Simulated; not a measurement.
# Structures of ZrSeS: which is lowest?

Plane-wave DFT with scalar-relativistic PAW potentials, cutoff 500 eV, Γ-centred meshes chosen by cell and gap, Gaussian smearing with energies taken to zero width. Every cell was relaxed (cell and atoms) in a run of its own, within the symmetry of its start. Functional: r2SCAN.

Relaxed structures (starts from databases or built by putting these elements on another compound's sites):
A. P2_13, 12 atoms in the computed cell, a = 6.517 Å; sites (symmetry × multiplicity) Zr .3. × 4, Se .3. × 4, S .3. × 4; start: built
B. P3m1, 3 atoms in the computed cell, a = 3.750 Å, c = 6.266 Å; sites (symmetry × multiplicity) Zr 3m. × 1, Se 3m. × 1, S 3m. × 1; start: database

Q: Rank them by energy. Could pressure change the order?

A:
```csv
structure,group,E − E(lowest) (meV/atom),V (Å³/atom),gap on mesh (eV)
B,P3m1,0.0,25.44,1.04
A,P2_13,179,23.07,1.46
```

B is lowest, 179 meV/atom under A. A is denser by 2.37 Å³/atom, so pressure favours it: ΔE/ΔV, with ΔE in eV and 1 eV/Å³ = 160.2 GPa, gives about 12 GPa for equal enthalpy if both cells were rigid, a rough figure since the two compress differently. Without a dispersion term the weakly bound lowest cell is too large, so ΔV and this pressure are artefacts in part: a slight pressure closes the gap between layers first. Other structures may lie lower than all of these, and vibrations aren't counted.

An odd mesh misses points on the zone edge, so a gap read on it can be too wide.

Timing: of two timed runs behind this (r2SCAN cell relaxation; inputs of 3 to 12 atoms), the shorter took 81 s of wall time and the longer 2.4 min, on one thread of Arm Neoverse V2 (where recorded). Some hosts were shared, and the program was a development build.
